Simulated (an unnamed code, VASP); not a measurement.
**Ga47GeO72 (Ge_Ga): VASP beside the unnamed code**

Wanted: the spread between two codes on one cell, functional and k mesh. The structure shown is the end of the unnamed-code relaxation below.

Calculated with the unnamed code; plane waves, with VASP 6.6.1 beside it; r2SCAN.

### 1. The structure

The cell holds 120 atoms: 47 Ga, 72 O and 1 Ge. Its edges and angles: a = 12.253 Å, b = 9.117 Å, c = 11.616 Å, α = 90.0°, β = 103.8°, γ = 90.0°. It derives from Ga2O3 (Ga2O3 (C2/m)). Nearest the centre at fractional (0.591, 0.500, 0.397): Ge120 at 0.01 Å, O97 at 1.77 Å, O73 at 1.77 Å, O93 at 1.78 Å, O79 at 1.79 Å, Ga39 at 3.05 Å, Ga8 at 3.05 Å, O107 at 3.28 Å. The cell carries charge −1.

### 2. The unnamed code: relaxation, r2SCAN

The unnamed code runs on its PAW soft_1 files.

This run makes the geometry at which the two programs are then compared.

input.yaml

```yaml
crystal:
  lattice:
    - [12.25319083, 0.0, -0.00523009]
    - [0.0, 3.03896096, 0.0]
    - [-1.38346229, 0.0, 5.64095242]
  atoms:
    - { symbol: Ga, position: [0.34129147, 0.0, 0.68554557] }
    - { symbol: Ga, position: [0.84129147, 0.5, 0.68554557] }
    - { symbol: Ga, position: [0.15870853, 0.5, 0.31445443] }
    - { symbol: Ga, position: [0.65870853, 0.0, 0.31445443] }
    - { symbol: Ga, position: [0.4094761, 0.5, 0.2051927] }
    - { symbol: Ga, position: [0.9094761, 0.0, 0.2051927] }
    - { symbol: Ga, position: [0.0905239, 0.0, 0.7948073] }
    - { symbol: Ga, position: [0.5905239, 0.5, 0.7948073] }
    - { symbol: O, position: [0.003746, 0.5, 0.74380369] }
    - { symbol: O, position: [0.503746, 0.0, 0.74380369] }
    - { symbol: O, position: [0.496254, 0.0, 0.25619631] }
    - { symbol: O, position: [0.996254, 0.5, 0.25619631] }
    - { symbol: O, position: [0.32666853, 0.5, 0.43647625] }
    - { symbol: O, position: [0.82666853, 0.0, 0.43647625] }
    - { symbol: O, position: [0.17333147, 0.0, 0.56352375] }
    - { symbol: O, position: [0.67333147, 0.5, 0.56352375] }
    - { symbol: O, position: [0.16419004, 0.0, 0.10911846] }
    - { symbol: O, position: [0.66419004, 0.5, 0.10911846] }
    - { symbol: O, position: [0.33580996, 0.5, 0.89088154] }
    - { symbol: O, position: [0.83580996, 0.0, 0.89088154] }
  supercell: [1, 3, 2]
  defects: [{ substitution: { at: 47, symbol: Ge } }]
total_charge: -1
basis:
  ecutwfc: 500
  xc_grid: 2
hamiltonian:
  xc: r2scan
  pseudopotentials: { kind: paw, paw: { folder: soft_1 } }
kpoints:
  mp_grid: { grid: [1, 1, 1], shift: [0.25, 0.25, 0.25] }
scf:
  occupations: { method: fixed }
  max_iter: 100
output:
  forces: true
  charged_corrections:
    epsilon: [4.07, 4.18, 4.18]
    static_epsilon: [[11.02, 0.0, -0.83], [0.0, 10.83, 0.0], [-0.83, 0.0, 13.62]]
relax:
  f_tol: 0.02
  max_steps: 80
  random_displacement: { amplitude: 0.05, seed: 3141 }
checkpoint:
  write: "../qm1.relax.run"
  compress: false
  write_wavefunctions: true
  write_every: 100000
```

Launch:

```bash
> dft run input.yaml --threads 32 --pin off --max-ram 56524MiB --backend cuda --events-out ev --progress --plain --runs-dir out --max-vram 78GiB
```

Numbers of over 12 decimals in the logs are rounded to 6 here.

The log of the run:

```text
Engine: dft, aarch64-unknown-linux-gnu
Pseudopotentials: kind: paw
Pseudopotential: Ga, paw, valence charge 13, recommended cutoff 500 eV (meta_gga), soft_1/Ga.paw
Pseudopotential: O, paw, valence charge 6, recommended cutoff 500 eV (meta_gga), soft_1/O.paw
Pseudopotential: Ge, paw, valence charge 14, recommended cutoff 500 eV (meta_gga), soft_1/Ge.paw
Functional definition: r2SCAN
  parameter k0 = 0.174
  parameter k1 = 0.065
  parameter a1 = 4.9479
  exchange = r2scan_x(k0 = k0, k1 = k1, a1 = a1)
  correlation = r2scan_c
[...]
Crystal: 120 atoms, lattice volume = 1260.180 Å³
Basis set: ecut = 500 eV, 32007 PW (Γ), exchange–correlation on 180×144×180 points (8 copies of the dense FFT grid, shifted against one another)
Bands: 649, of which v1, the nominal top of the filled ones, is band 529 counted from 1 (528 counted from 0)
Symmetry: 1 space group operations
k-points: 1
Non-local potential: Ga, projectors of the file, l = 0: 2, l = 1: 2, l = 2: 3, l = 3: 1
Non-local potential: O, projectors of the file, l = 0: 2, l = 1: 2, l = 2: 1
Non-local potential: Ge, projectors of the file, l = 0: 2, l = 1: 2, l = 2: 3, l = 3: 1
PAW form: soft (Blöchl's): semilocal exchange-correlation on the pseudo side does not see the compensation charge
PAW frozen core: Ga, regenerated for the run's functional (the file was generated under x = pbe(κ = 0.804, μ = 0.219515), c = pbe(β = 0.066725))
PAW frozen core: O, regenerated for the run's functional (the file was generated under x = pbe(κ = 0.804, μ = 0.219515), c = pbe(β = 0.066725))
PAW frozen core: Ge, regenerated for the run's functional (the file was generated under x = pbe(κ = 0.804, μ = 0.219515), c = pbe(β = 0.066725))
PAW one-centre angular grid: Ga, 590 points (default); XC on 160 Gauss nodes
PAW one-centre angular grid: O, 302 points (default); XC on 160 Gauss nodes
PAW one-centre angular grid: Ge, 590 points (default); XC on 160 Gauss nodes
Initial density: superposition of atomic densities (chi_scale 0.1, normalization cell, long waves kept (reshape's long-wave potential 0.08 eV rms))
Initial wavefunctions: pseudopotential atomic-orbital guess
[...]
Functional: x = r2scan, c = r2scan; τ floored in thin density (d = 2e-4 eV/Å³)
SCF iter   1: F=—  HF=-223452.601119 eV  |F-HF|=—  |Δ(HF+E_count)|=         —  Δρ=1.27e-1  dr2=1.01e2  dr2_τ=7.90e0  ethr=3.10e-3  ⟨swp⟩=4.0  Hψ=2173  notcnv=0  defer=115
preconditioner: auto → Resta (q_TF=auto, 2.650 Å⁻¹)  ε∞=3.9  [insulator: Δε(μ)=0.782 eV  Ē_g=19.974 eV  n_scr=386 (ndim 8)  ℏωp=34.0 eV  f_vac=0.000  ε∞_Penn≈3.9]
SCF iter   2: F=—  HF=-223433.772546 eV  |F-HF|=—  |Δ(HF+E_count)|=    1.88e1  Δρ=5.89e-2  dr2=2.04e1  dr2_τ=8.01e-1  ethr=3.10e-3  ⟨swp⟩=3.0  Hψ=1229  notcnv=0  defer=116
[...]
SCF iter   9: F=-223430.189395 eV  HF=-223430.189398 eV  |F-HF|=3.67e-6  |Δ(HF+E_count)|=   2.99e-5  Δρ=3.11e-5  dr2=9.65e-6  dr2_τ=7.55e-7  ethr=9.45e-10  ⟨swp⟩=2.0  Hψ=2244  notcnv=0
SCF 1 converged in 9 iterations: F = -223430.189395 eV  dr2 = 9.65e-6
  greatest PAW one-centre occupation: 0.998 electrons in one spin orbital (limit 2), on the Ge atom at site 47 (counted from 0), in its partial waves of l = 2
relax step   1: F+E_penalty+E_count = -223430.18939476 eV  Δ(F+E_penalty+E_count) = +0.000e0 eV  max|allowed force component| = 2.317e0 eV/Å  Δτ_max = 0.0000 Å  (9 SCF iters, dr2 threshold 1.00e-5 eV, accepted)
[...]
iter 1 solved again at ethr=5.71e-5 eV; its pass at ethr=3.10e-3 eV (dr2=6.04e-1 eV) is discarded
SCF iter   1: F=—  HF=-223431.888988 eV  |F-HF|=—  |Δ(HF+E_count)|=         —  Δρ=1.18e-2  dr2=6.05e-1  dr2_τ=2.70e0  ethr=5.71e-5  ⟨swp⟩=2.0  Hψ=1822  notcnv=0  defer=116
preconditioner: auto → Resta (q_TF=auto, 2.650 Å⁻¹)  ε∞=4.2  [insulator: Δε(μ)=0.754 eV  Ē_g=18.924 eV  n_scr=386 (ndim 8)  ℏωp=34.0 eV  f_vac=0.013  ε∞_Penn≈4.2]
SCF iter   2: F=—  HF=-223432.087741 eV  |F-HF|=—  |Δ(HF+E_count)|=   1.99e-1  Δρ=5.89e-3  dr2=1.44e-1  dr2_τ=5.02e-3  ethr=5.71e-5  ⟨swp⟩=2.0  Hψ=1059  notcnv=0  defer=118
[...]
SCF 2 converged in 6 iterations: F = -223432.087264 eV  dr2 = 4.56e-5
[...]
SCF 3 converged in 6 iterations: F = -223432.984972 eV  dr2 = 5.77e-5
[...]
SCF 4 converged in 6 iterations: F = -223433.036714 eV  dr2 = 4.93e-6
[...]
SCF 5 converged in 5 iterations: F = -223433.049465 eV  dr2 = 1.22e-5
[...]
SCF 6 converged in 6 iterations: F = -223433.050095 eV  dr2 = 5.14e-7
[...]
SCF 7 converged in 7 iterations: F = -223433.050406 eV  dr2 = 3.67e-8
[...]
SCF 8 converged in 2 iterations: F = -223433.050406 eV  dr2 = 1.11e-8
[...]
- { symbol: Ga, position: [0.158712, 0.499410, 0.657224] }
    - { symbol: Ga, position: [0.658664, 0.330309, 0.659847] }
    - { symbol: Ga, position: [0.408636, 0.499463, 0.603191] }
    - { symbol: Ga, position: [0.909597, 0.332589, 0.602692] }
    - { symbol: Ga, position: [0.090694, 0.332887, 0.897301] }
    - { symbol: Ga, position: [0.590615, 0.499610, 0.897391] }
    - { symbol: O, position: [0.00359678, 0.499606, 0.872114] }
    - { symbol: O, position: [0.503401, 0.333138, 0.872107] }
    - { symbol: O, position: [0.496641, 0.333242, 0.627203] }
    - { symbol: O, position: [0.996395, 0.499451, 0.627706] }
    - { symbol: O, position: [0.326514, 0.499435, 0.718831] }
    - { symbol: O, position: [0.826020, 0.333565, 0.717861] }
    - { symbol: O, position: [0.172919, 0.332863, 0.781303] }
    - { symbol: O, position: [0.672331, 0.499646, 0.779514] }
    - { symbol: O, position: [0.164932, 0.332644, 0.554578] }
    - { symbol: O, position: [0.662785, 0.499375, 0.550222] }
    - { symbol: O, position: [0.335039, 0.499619, 0.945386] }
    - { symbol: O, position: [0.834513, 0.333339, 0.945118] }
    - { symbol: Ga, position: [0.338044, 0.665848, 0.341964] }
    - { symbol: Ga, position: [0.840918, 0.833123, 0.343020] }
    - { symbol: Ga, position: [0.158167, 0.832859, 0.156852] }
    - { symbol: Ga, position: [0.658215, 0.668690, 0.154907] }
    - { symbol: Ga, position: [0.408837, 0.832838, 0.102261] }
    - { symbol: Ga, position: [0.908440, 0.666011, 0.102485] }
    - { symbol: Ga, position: [0.090349, 0.666707, 0.397876] }
    - { symbol: Ga, position: [0.592417, 0.834111, 0.397876] }
    - { symbol: O, position: [0.00300776, 0.833057, 0.372012] }
    - { symbol: O, position: [0.506759, 0.660683, 0.373727] }
    - { symbol: O, position: [0.496381, 0.666109, 0.129362] }
    - { symbol: O, position: [0.995728, 0.832497, 0.128082] }
    - { symbol: O, position: [0.327176, 0.831681, 0.219133] }
    - { symbol: O, position: [0.825152, 0.664252, 0.218558] }
    - { symbol: O, position: [0.172082, 0.666277, 0.281223] }
    - { symbol: O, position: [0.672768, 0.832458, 0.280707] }
    - { symbol: O, position: [0.164370, 0.666140, 0.054592] }
    - { symbol: O, position: [0.664812, 0.833676, 0.053584] }
    - { symbol: O, position: [0.337592, 0.832111, 0.445005] }
    - { symbol: O, position: [0.834989, 0.666125, 0.445511] }
    - { symbol: Ga, position: [0.340636, 0.666320, 0.842772] }
    - { symbol: Ga, position: [0.841489, 0.833264, 0.843474] }
    - { symbol: Ga, position: [0.158878, 0.832871, 0.657057] }
    - { symbol: Ga, position: [0.658648, 0.668596, 0.659886] }
    - { symbol: Ga, position: [0.409377, 0.832788, 0.602944] }
    - { symbol: Ga, position: [0.909627, 0.666369, 0.602703] }
    - { symbol: Ga, position: [0.090718, 0.666257, 0.897318] }
    - { symbol: Ga, position: [0.589732, 0.833247, 0.896863] }
[...]
- { symbol: O, position: [0.326709, 0.832627, 0.718545] }
    - { symbol: O, position: [0.826046, 0.665396, 0.717854] }
    - { symbol: O, position: [0.172917, 0.666264, 0.781301] }
    - { symbol: O, position: [0.673124, 0.833265, 0.781735] }
    - { symbol: O, position: [0.164951, 0.666135, 0.554585] }
    - { symbol: O, position: [0.664440, 0.832272, 0.554968] }
    - { symbol: O, position: [0.334961, 0.832844, 0.945325] }
    - { symbol: O, position: [0.834585, 0.666048, 0.945103] }
```

It took 14 s on 1 × NVIDIA GB200 (shared by up to 2 runs) with 32 threads of Arm Neoverse V2, shared host; peak memory 2.5 GiB.

The column dr2 measures how far the density is from self-consistency, as an energy; F and HF (Harris–Foulkes) agree once it is small.

### 3. VASP: single point, r2SCAN

The same cell, functional and mesh now go to VASP, with its own data sets.

Lines of VASP's logs that name or quote its potential files are left out.

INCAR

```
SYSTEM = Ga47GeO72
PREC = Accurate
ENCUT = 580
EDIFF = 1E-06
NELM = 120
ISMEAR = 0
SIGMA = 0.01
LREAL = Auto
ALGO = Normal
METAGGA = R2SCAN
LASPH = .TRUE.
NELECT = 1058
NBANDS = 613
LORBIT = 11
LWAVE = .FALSE.
LCHARG = .FALSE.
ISIF = 2
ISYM = 0
GGA_COMPAT = .FALSE.
EFERMI = MIDGAP
LMIXTAU = .TRUE.
```

POSCAR

```
Ga47GeO72
1.0
   12.2531908300      0.0000000000     -0.0052300900
    0.0000000000      9.1168828800      0.0000000000
   -2.7669245800      0.0000000000     11.2819048400
Ga O Ge
47 72 1
Direct
    0.3411900000      0.9997150000      0.3425600000
    0.8409200000      0.1661800000      0.3430100000
[... 2 atom lines left out ...]
    0.4088500000      0.1659800000      0.1022600000
[... 2 atom lines left out ...]
    0.5925400000      0.1652900000      0.3979200000
[... 8 atom lines left out ...]
    0.3380800000      0.3335900000      0.3419200000
    0.8430400000      0.4996400000      0.3436400000
[... 1 atom line left out ...]
    0.6582300000      0.3301100000      0.1548600000
    0.4089000000      0.4994100000      0.1021400000
[... 5 atom lines left out ...]
    0.6586600000      0.3303100000      0.6598500000
    0.4086400000      0.4994600000      0.6031900000
    0.9096000000      0.3325900000      0.6026900000
[... 2 atom lines left out ...]
    0.3380400000      0.6658500000      0.3419600000
    0.8409200000      0.8331200000      0.3430200000
[... 1 atom line left out ...]
    0.6582100000      0.6686900000      0.1549100000
    0.4088400000      0.8328400000      0.1022600000
[... 2 atom lines left out ...]
    0.5924200000      0.8341100000      0.3978800000
[... 3 atom lines left out ...]
    0.6586500000      0.6686000000      0.6598900000
[... 1 atom line left out ...]
    0.9096300000      0.6663700000      0.6027000000
[... 3 atom lines left out ...]
    0.5041200000      0.9997890000      0.3717000000
[... 2 atom lines left out ...]
    0.3271700000      0.1672900000      0.2190900000
[... 2 atom lines left out ...]
    0.6728000000      0.1667600000      0.2806900000
[... 2 atom lines left out ...]
    0.3377200000      0.1674400000      0.4449800000
[... 10 atom lines left out ...]
    0.6645300000      0.1665100000      0.5550100000
[... 3 atom lines left out ...]
    0.5069100000      0.3388100000      0.3738100000
    0.4963700000      0.3326500000      0.1293800000
[... 1 atom line left out ...]
    0.3266100000      0.4993800000      0.2188900000
    0.8251600000      0.3346800000      0.2185700000
[... 1 atom line left out ...]
    0.6707300000      0.4996600000      0.2868300000
[... 1 atom line left out ...]
    0.6632500000      0.4994100000      0.0558800000
    0.3360200000      0.4997000000      0.4453200000
    0.8349000000      0.3332200000      0.4455000000
[... 2 atom lines left out ...]
    0.4966400000      0.3332400000      0.6272000000
[... 2 atom lines left out ...]
    0.8260200000      0.3335600000      0.7178600000
[... 1 atom line left out ...]
    0.6723300000      0.4996500000      0.7795100000
[... 1 atom line left out ...]
    0.6627800000      0.4993700000      0.5502200000
[... 3 atom lines left out ...]
    0.5067600000      0.6606800000      0.3737300000
    0.4963800000      0.6661100000      0.1293600000
[... 1 atom line left out ...]
    0.3271800000      0.8316800000      0.2191300000
    0.8251500000      0.6642500000      0.2185600000
[... 1 atom line left out ...]
    0.6727700000      0.8324600000      0.2807100000
[... 2 atom lines left out ...]
    0.3375900000      0.8321100000      0.4450000000
    0.8349900000      0.6661300000      0.4455100000
[... 2 atom lines left out ...]
    0.4966300000      0.6656400000      0.6271600000
[... 2 atom lines left out ...]
    0.8260500000      0.6654000000      0.7178500000
[... 3 atom lines left out ...]
    0.6644400000      0.8322700000      0.5549700000
[... 2 atom lines left out ...]
    0.5914000000      0.4997400000      0.3984700000
```

KPOINTS

```
Points of the shifted mesh
1
Reciprocal
 0.2500000000  0.2500000000  0.2500000000 1
```

Potentials, in the order of the species: Ga_d, O and Ge_d (PBE family, release 64).

Launch:

```bash
> export OMP_NUM_THREADS=3
> mpirun -np 1 vasp_std
```

The log of the run:

```text
[banner, memory and clock lines left out]
running    1 mpi-ranks, on    1 nodes
[...]
Offloading initialized ...    1 GPUs detected
[...]
|                                                                             |
|               ----> ADVICE to this user running VASP <----                  |
|                                                                             |
|     You enforced a specific xc type in the INCAR file but a different       |
|     [... a line on the potential file left out ...]
|     I HOPE YOU KNOW WHAT YOU ARE DOING!                                     |
|                                                                             |

 LDA part: xc-table for (None), standard interpolation
 POSCAR, INCAR and KPOINTS ok, starting setup
[...]
entering main loop
       N       E                     dE             d eps       ncg     rms          rms(c)
DAV:   1     0.265460661580E+05    0.26546E+05   -0.37643E+05  1226   0.353E+03
DAV:   2     0.548564535902E+04   -0.21060E+05   -0.20032E+05  1226   0.106E+03
DAV:   3    -0.612343229279E+03   -0.60980E+04   -0.57773E+04  1514   0.390E+02
DAV:   4    -0.146560957774E+04   -0.85327E+03   -0.83395E+03  1436   0.150E+02
DAV:   5    -0.154559235055E+04   -0.79983E+02   -0.79378E+02  1844   0.482E+01BRMIX: very serious problems
 the old and the new charge density differ
 old charge density:  1057.00000 new 1058.00004
    0.562E+01
DAV:   6    -0.121444536003E+04    0.33115E+03   -0.26114E+02  1964   0.710E+01    0.173E+01
DAV:   7    -0.122094712055E+04   -0.65018E+01   -0.79542E+01  1396   0.138E+01    0.121E+01
DAV:   8    -0.122260657956E+04   -0.16595E+01   -0.96475E+00  1476   0.224E+01    0.398E+00
DAV:   9    -0.122227957082E+04    0.32701E+00   -0.31080E+00  1468   0.103E+01    0.188E+00
[...]
DAV:  20    -0.122226525924E+04   -0.15317E-05   -0.22161E-05  1436   0.154E-02    0.595E-03
DAV:  21    -0.122226525181E+04    0.74291E-05   -0.31193E-06   940   0.110E-02    0.331E-03
DAV:  22    -0.122226525208E+04   -0.26474E-06   -0.25580E-06   812   0.661E-03
   1 F= -.12222653E+04 E0= -.12222653E+04  d E =0.000000E+00
```

Parts of OUTCAR (step 3):

```text
  FREE ENERGIE OF THE ION-ELECTRON SYSTEM (eV)
  ---------------------------------------------------
  free  energy   TOTEN  =     -1222.2652520773 eV

  energy  without entropy=    -1222.2652520773  energy(sigma->0) =    -1222.26525208
```

The run ends at a pressure of 4.70 GPa, with forces up to 0.096 eV/Å.

### 4. Differences

Known differences besides the potentials themselves: VASP keeps PBE cores, the unnamed code makes them for the functional; fixed occupations in the unnamed code, narrow Gaussian smearing in VASP; the cutoff is 500 eV in the unnamed code and 580 eV in VASP (PREC = Accurate, projectors in real space). Total energies have different zeros and are not compared.

The two programs side by side:

```
              quantity  unnamed  VASP  difference
gap on the k mesh (eV)   0.802  0.801      +0.001
```

Forces on 7 of the 120 atoms, those with the largest forces and the largest differences (eV/Å; atoms numbered as in POSCAR):

```
atom         unnamed x, y, z            VASP x, y, z
 O49  -0.002, -0.002, -0.001  -0.090, -0.002, -0.032
 O51    0.000, -0.001, 0.000     0.084, 0.000, 0.031
 O73   -0.003, 0.000, -0.001  -0.089, -0.008, -0.028
 O79    0.001, 0.000, -0.002    0.051, 0.000, -0.074
 O93   -0.002, -0.001, 0.002    0.041, -0.001, 0.080
 O97  -0.003, -0.001, -0.002   -0.089, 0.008, -0.028
O111    0.000, -0.002, 0.001    0.084, -0.001, 0.031
```

The forces differ by 37 meV/Å r.m.s., where the r.m.s. force is 0.001 eV/Å in the unnamed code and 0.037 eV/Å in VASP: the atoms lie near their places of rest in the unnamed code, so a percentage would say little (all taken over all components). A gap on the mesh is an upper bound, since the band edges may lie between its points. The cell carries a charge of -1 e against a uniform background, so its pressure also hangs on how the neutralising background is counted, and in a defect's cell a gap may be the spacing between its levels.

### 5. What came out

```json
{
  "r.m.s. force difference (single point, r2SCAN)": "37 meV/Å"
}
```

What this shows: The r.m.s. force difference is 37 meV/Å (single point, r2SCAN), beyond the 12 meV/Å picked in this series as the mark of a large difference. What causes the difference of the single point, r2SCAN pair stays open here. Such differences can come from data sets, numerical settings and the points named under the comparisons, not from the functional's error against experiment.

[Lines on the potential files, build, host, timing and source positions are cut from VASP's logs without a mark.]

[Logs are printed without paths, hosts, clocks, repeated set-up lines and the standing remarks that a program may print on its own settings, such as how far it seeks lower states.]

[Hosts, paths, dates, database ids (printed as entryN), source tags and the programs' standing remarks are cut or masked in the printed files.]

[VASP runs that did not converge can be left out without a line of their own.]
